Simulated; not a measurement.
Crystal: YN.

```
CELL_PARAMETERS angstrom
3.44856 0.00000 0.00000
1.72428 2.98654 0.00000
1.72428 0.99551 2.81574
ATOMIC_POSITIONS crystal
Y 0.00000 0.00000 0.00000
N 0.50000 0.50000 0.50000
```

Program: an electronic-structure code.

Order these runs on this cell by their band gap on the k mesh, lowest first.
A. level r2SCANh; potentials or basis built-in PAW; spin off; cell another cell of the same crystal, with 2 atoms; k mesh 5 × 5 × 5; cutoff (eV) 500; smearing gaussian 0.01 eV; mesh quality coarse
B. level revPBE+U; potentials or basis PseudoDojo stringent; spin off; U Y d U = 3.5 eV; cell as given; k mesh 9 × 9 × 9; cutoff (eV) 1143; smearing tetrahedron; driver chain; hubbard projectors ortho-atomic (the default); double counting fll (the default); mesh quality not flagged
C. level PBEsol+D3(BJ); potentials or basis built-in PAW; spin SOC, no magnetisation; cell as given; k mesh 9 × 9 × 9; cutoff (eV) 420; smearing fixed; mesh quality not flagged

C (0.14 eV), B (1.07 eV), A (1.33 eV).

Caveats: some runs use coarse meshes; odd divisions of the mesh miss points on the zone boundary, where band edges often lie, so the gap on the mesh can be too wide.

A k mesh can miss the band edges.

Not every run made on this cell is shown here.

Run times: 3 timed runs behind this (inputs of 2 atoms) needed 2.2 to 11 s of wall time each, on 2 threads of Arm Neoverse V1 or Arm Neoverse V2. Among them: PBEsol+D3(BJ) single point with spin-orbit coupling, 2.2 s; r2SCANh single point, 11 s. The times give a sense of scale, and aren't a controlled comparison. The hosts were shared, and the program was a development build.
